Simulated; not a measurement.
Here is a calculation.

Contents of input.yaml:

```yaml
crystal:
  lattice:
    - [1.568, 0.9052852221, 5.8126666667]
    - [-1.568, 0.9052852221, 5.8126666667]
    - [0.0, -1.8105704442, 5.8126666667]
  atoms:
    - { symbol: Ta, position: [0.5, 0.5, 0.5] }
    - { symbol: Cu, position: [0.0, 0.0, 0.0] }
    - { symbol: "N", position: [0.881, 0.881, 0.881] }
    - { symbol: "N", position: [0.119, 0.119, 0.119] }
hamiltonian:
  xc: r2scan
  pseudopotentials: { kind: paw }
kpoints:
  mp_grid: { grid: [6, 6, 6] }
scf:
  occupations: { method: fermi_dirac, width: 0.05 }
output:
  forces: true
  stress: true
  eigenvalues: true
  write_density: true
  write_potential: true
  elf: true
  volumetric_format: npy
```

Potentials or basis: built-in PAW.

Launch:

```console
$ dft run input.yaml --threads 2 --pin off --max-ram 5632MiB --backend cpu --events-out ev --progress --plain --runs-dir out
```

(1) Estimate the pressure.

(2) Predict the largest force.

(3) What does it give for the band gap on the k mesh?

Results:

(1) 20.9 GPa.

(2) 6.715 eV/Å.

(3) 1.30 eV, indirect (least direct gap 1.69 eV).

Caveat: spin-orbit coupling is left out, which moves the levels of the heavy elements; the PAW data sets come from PBE, with cores solved anew for the run's functional, which leaves a small shift of forces and pressure; forces of over 1 eV/Å show positions far from the minimum, so gaps and moduli don't describe the material at rest.

Cost: the run behind this (4 atoms in its input) needed 5.9 s of wall time on 2 threads of Arm Neoverse V1, with a peak memory of 0.48 GiB. The host was shared, so the time is rough. The program was a development build.
